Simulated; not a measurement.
**YbMn2Sb2**

Level of theory: DFT, PBE+U (U_eff = 6 eV on Yb 4f), scalar-relativistic, collinear spin; plane waves to 420 eV with PAW datasets, Γ-centred 6×6×4 mesh, 0.05 eV Gaussian smearing; PAW files: the program's generated set soft_2.

```xyz
5
Lattice="4.4555 0.0000 0.0000 -2.2277 3.8585 0.0000 0.0000 0.0000 7.4134" Properties=species:S:1:pos:R:3 pbc="T T T"
Yb    0.0000    0.0000    0.0000
Mn    0.0000    2.5724    4.5511
Mn    2.2277    1.2862    2.8624
Sb    0.0000    2.5724    1.9013
Sb    2.2277    1.2862    5.5122
```

The chain of runs began from a cell as deposited in COD, expanded in volume.

Magnetic state: antiferromagnetic, site spin moments Mn -3.80, 3.80 μB.

The cell has space group P-3m1 (read at 0.01 Å). In it the stress is 0.02, 0.02, 0.02, 0.00, 0.00, 0.00 GPa and the largest force component 0.000 eV/Å. Each change below starts from this cell, without further relaxation. Stress is in GPa, positive in compression, in the order xx, yy, zz, yz, xz, xy; energies are counted from the cell above and are free energies with the smearing's entropy, which match forces and stress in a metal.

Task: One atom was moved along a Cartesian axis, and these forces appeared. Which atom, and about how far?
```tsv
atom	Fx (eV/Å)	Fy	Fz
Yb1	0.000	0.258	-0.071
Mn2	0.000	0.084	-0.029
Mn3	0.000	1.053	0.164
Sb4	0.000	-1.384	-0.064
Sb5	0.000	-0.012	-0.001
```

Result: Atom 4 (Sb) is moved by 0.20 Å along y; the energy changes by 131.1 meV per cell.

Task: A single strain component, atoms carried along, gave the stress -0.62, -2.46, -0.39, -0.42, 0.00, 0.00. Which component, and about how large?

Result: An engineering strain of 3 % in yy; the energy changes by 30.2 meV per cell.

Task: All atoms and the cell are disturbed at random:
```
CELL_PARAMETERS angstrom
4.41839 0.04787 -0.01750
-2.16773 3.80369 0.02078
-0.02911 0.02311 7.54162
ATOMIC_POSITIONS crystal
Yb 0.99976 0.02753 0.01094
Mn 0.30022 0.62097 0.60055
Mn 0.66887 0.33831 0.36480
Sb 0.38022 0.71379 0.27478
Sb 0.65093 0.29940 0.74892
```
Give the energy change, the stress and the forces.

Result: 532.8 meV per cell; stress 0.95, 2.98, 0.77, -0.25, 0.27, -1.46 GPa. Spin moments: Mn -3.66, 3.62 μB.
| atom | Fx (eV/Å) | Fy | Fz |
| --- | --- | --- | --- |
| Yb1 | 0.409 | -0.135 | -0.116 |
| Mn2 | 0.080 | 0.090 | 1.388 |
| Mn3 | 0.560 | 1.088 | 1.329 |
| Sb4 | -0.745 | -1.225 | -1.760 |
| Sb5 | -0.305 | 0.182 | -0.841 |

With a Hubbard U or exact exchange the result depends on the state in which the open shell ends, and a lower one can't be excluded. No spin–orbit coupling, a notable omission for heavy elements. Site moments are of spin, integrated over atomic spheres.

The response to moving Sb4 follows the Mn–Sb bonding network. Along y the displacement changes the lengths of its inclined bonds to Mn3, which takes up most of the reaction force (1.053 eV/Å), whereas the bond to Mn2 lies along z and is merely bent, leaving 0.084 eV/Å. Bond stretching is thus much stiffer than bending, as expected for covalent Mn d–Sb p bonds. The smaller force on Yb fits a more ionic, less directional contact with the Mn–Sb layer.

The yz stress under pure yy strain is a genuine trigonal coupling, allowed by the -3m point group though the lattice is hexagonal; a crystal of hexagonal point symmetry would forbid it.

The Mn moments suggest high-spin d⁵ Mn(II), reduced from the ionic value by covalency with Sb. In the random distortion they fall further, probably because some Mn–Sb contacts shorten and hybridisation grows; they also cease to be equal in size, as the symmetry relating the two sites is lost. The restoring forces found here don't establish dynamical stability, which would need the full phonon spectrum.

Cost: 4 timed runs behind this (inputs of 5 atoms) took 8.2 to 27 s of wall time each, on 4 threads of AMD EPYC 9R45 (Zen 5). Launch command: `dft run input.yaml --threads 4 --pin off --max-ram 7168MiB --backend cpu --events-out ev --progress --plain --runs-dir out`. The hosts were shared, and the program was a development build.
